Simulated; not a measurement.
**MnPt₃: how the occupation rule moves the results**

These are results of DFT r2SCAN, scalar-relativistic, plane waves, PAW, not measurements.

```
Mn Pt
1.0
     3.89700    0.00000    0.00000
     0.00000    3.89700    0.00000
     0.00000    0.00000    3.89700
Mn Pt
1 3
Direct
  0.00000 0.00000 0.00000
  0.00000 0.50000 0.50000
  0.50000 0.00000 0.50000
  0.50000 0.50000 0.00000
```

```
plane-wave cutoff                               : 500 eV
Γ-centred k-mesh                                : 12×12×12
list of starting moments (μB, in atom order)    : 4.45 0.27 0.27 0.27
check for lower electronic states after the SCF : asked for but not made
```

The atoms stay fixed while the occupation rule is varied. ΔE is the energy extrapolated to zero smearing, less that of the reference run (12×12×12 Γ-centred mesh, Gaussian smearing 0.1 eV). The cell isn't necessarily relaxed at this level. Spin–orbit coupling is left out. Pressure is positive in compression.

| rule, width (eV) | ΔE (meV/atom) | ΔF, free energy (meV/atom) | P (GPa) | cell moment (μB) |
| --- | --- | --- | --- | --- |
| Gaussian 0.1 | 0.00 | 0.00 | 2.13 | 4.55 |
| Gaussian 0.2 | -0.26 | -5.51 | 2.23 | 4.52 |
| Gaussian 0.5 | -1.52 | -40.9 | 2.84 | 4.46 |
| Fermi–Dirac 0.02 | 0.02 | 1.41 | 2.12 | 4.57 |

Moments started parallel; other magnetic orders weren't tried and can lie lower.

Timing: 4 timed runs behind this (r2SCAN single point; inputs of 4 atoms) took 2 to 2.2 min of wall time each, on one thread of Arm Neoverse V2. Launch command: `dft run input.yaml --threads 1 --pin off --max-ram 2560MiB --backend cpu --events-out ev --progress --plain --runs-dir out`. The hosts were shared, and the program was a development build.
